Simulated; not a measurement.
GeI2 (space group P-3m1) relaxed with several functionals (plane waves to 420 eV, scalar-relativistic PAW, no spin-orbit coupling, symmetry kept). The database cell has 33.43 Å³/atom; its temperature or method isn't stated, so the comparison with it is no error of the functional. No moments.

| functional | conventional cell | V (Å³/atom) | against the database cell (%) | gap on mesh (eV) | largest moment (μB) |
| --- | --- | --- | --- | --- | --- |
| PBE | a = 4.303 Å, b = 4.303 Å, c = 7.781 Å, α = 90.00°, β = 90.00°, γ = 120.00° | 41.59 | 24.4 | 2.02 | 0.00 |
| PBEsol | a = 4.197 Å, b = 4.197 Å, c = 6.914 Å, α = 90.00°, β = 90.00°, γ = 120.00° | 35.16 | 5.2 | 1.86 | 0.00 |
| PBE+D3(BJ) | a = 4.215 Å, b = 4.215 Å, c = 6.848 Å, α = 90.00°, β = 90.00°, γ = 120.00° | 35.12 | 5.0 | 1.93 | 0.00 |

The cell holds layers, and where no dispersion correction was added their binding is poorly described.

Run times: 3 of the runs behind this (inputs of 3 atoms) took 21 to 78 s of wall time each, on one thread of Arm Neoverse V1 or Arm Neoverse V2. The hosts were shared with other jobs. The program was a development build.
